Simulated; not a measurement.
Cell and atoms are relaxed with the symmetry kept. Start:

Space group Fm-3m (No. 225). a = 4.289 Å, b = 4.289 Å, c = 4.289 Å, α = 90.00°, β = 90.00°, γ = 90.00°
| atom | site | symmetry | x | y | z |
| --- | --- | --- | --- | --- | --- |
| Ti | 4a | m-3m | 0.0000 | 0.0000 | 0.0000 |
| O | 4b | m-3m | 0.5000 | 0.0000 | 0.0000 |

The calculation used an electronic-structure code, DFT PBE, scalar-relativistic, plane waves, PAW.

Settings: cutoff 420 eV, Γ-centred mesh 16×16×16 on the computed 2-atom cell, Gaussian smearing of 0.10 eV; no spin polarisation.

Problem. What does it relax to?

Solution. The volume drops by 0.06 Å³/atom to 9.81 Å³/atom, and the energy falls by 0.2 meV/atom. Final structure:
Space group Fm-3m (No. 225). a = 4.281 Å, b = 4.281 Å, c = 4.281 Å, α = 90.00°, β = 90.00°, γ = 90.00°
```
atom site symmetry x y z
  Ti    4a m-3m  0.0000  0.0000  0.0000
   O    4b m-3m  0.5000  0.0000  0.0000
```

Spin polarisation was left out, and a magnetic state may lie lower.

Cost: 1 run of about 0.12 core-minutes, on Intel Xeon 6975P-C (Granite Rapids) (shared hosts).